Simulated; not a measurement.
Runs of the program on MnAu. The structure is cubic, space group Pm-3m (No. 221). The conventional cell has a = 3.208 Å, b = 3.208 Å, c = 3.208 Å, α = 90.00°, β = 90.00°, γ = 90.00°. Au (site symmetry m-3m) is surrounded by 8 Mn at 2.78 Å. Mn (site symmetry m-3m) has 8 Au at 2.78 Å as nearest neighbours. The cell comes from a database or a generator and needn't be the stable form of this composition.

```tsv
potentials or basis	cutoff (eV)	basis error allowed	pressure (GPa)	moment (μB)
all-electron PAW datasets made for the crystal	260	-	(a)	4.06
all-electron LAPW, inner shells corrected to Dirac's equation	252	0.001 eV/atom	-6.0	4.06
all-electron LAPW, scalar-relativistic	252	0.001 eV/atom	-6.0	4.06
all-electron LAPW, non-relativistic	252	0.001 eV/atom	8.2	3.92
```

Alike in all rows: task band structure; level PBEsol; spin collinear, ferromagnetic start; cell as given; k mesh 8 × 8 × 8; smearing fermi-dirac 0.05 eV.

Problem. Estimate the missing entries.

Solution. (a) -6.1.

Caveats: relativity is left out, which matters for the heavier elements (some runs).

The runs don't all hold the same shells in valence.

Run times: 4 timed runs behind this (PBEsol band structure; inputs of 2 atoms) took 15 to 23 s of wall time each, on 2 threads of Arm Neoverse V1. Launch command: `dft run input.yaml --threads 2 --pin off --max-ram 6144MiB --backend cpu --events-out ev --progress --plain --runs-dir out`. The hosts were shared with other jobs. The program was a development build.
